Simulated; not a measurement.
Crystal: SrCo2P2.

```xyz
5
Lattice="-1.8970 1.8970 5.8050 1.8970 -1.8970 5.8050 1.8970 1.8970 -5.8050" Properties=species:S:1:pos:R:3 pbc="T T T"
Sr    0.0000    0.0000    0.0000
Co    1.8970    0.0000    2.9025
Co    0.0000    1.8970    2.9025
P     0.0000    0.0000    7.5175
P     0.0000    0.0000    4.0925
```

Base run:

```yaml
Program: an electronic-structure code
Functional: PBEsol
Potentials_or_basis: built-in PAW
Cutoff: "420 eV (not typed: the program's choice for these potentials)"
k_mesh: 8 × 8 × 8
Occupations: fermi-dirac, width 0.05 eV
Spin: collinear spin, ferromagnetic start
Starting_moments: "[0.0, 2.0, 2.0, 0.0, 0.0] μB"
Fixed_moment: 4 μB
```

Its results: pressure -1.0 GPa; site moments Sr +0.11; Co +1.49; P +0.13 μB; largest force 0.107 eV/Å.

Q: After a change of settings the same cell gave: pressure -5.5 GPa; site moments Sr +0.05; Co +0.81; P +0.04 μB; largest force 0.908 eV/Å. Which change was it?
A. fixed moment from 4 μB to 6 μB; moments at the start from [0.0, 2.0, 2.0, 0.0, 0.0] to [0.0, 3.0, 3.0, 0.0, 0.0]
B. fixed moment from 4 μB to 3 μB; moments at the start from [0.0, 2.0, 2.0, 0.0, 0.0] to [0.0, 1.5, 1.5, 0.0, 0.0]
C. fixed moment from 4 μB to 1 μB; moments at the start from [0.0, 2.0, 2.0, 0.0, 0.0] to [0.0, 0.5, 0.5, 0.0, 0.0]
D. fixed moment from 4 μB to 2 μB; moments at the start from [0.0, 2.0, 2.0, 0.0, 0.0] to [0.0, 1.0, 1.0, 0.0, 0.0]

A: D.

Caveats: the total moment is fixed, so each spin has its own Fermi level; the PAW data sets come from PBE, with cores solved anew for the run's functional, which leaves a small shift of forces and pressure; the thresholds are loose for stress.

Cost: 7 timed runs behind this (PBEsol single point; inputs of 5 atoms) took 23 to 36 s of wall time each (median 28 s), on one thread of Intel Xeon at 2.3 GHz. Launch command: `dft run input.yaml --threads 1 --pin off --max-ram 3584MiB --backend cpu --events-out ev --progress --plain --runs-dir out`. The hosts were shared, so the times are rough. The program was a development build.
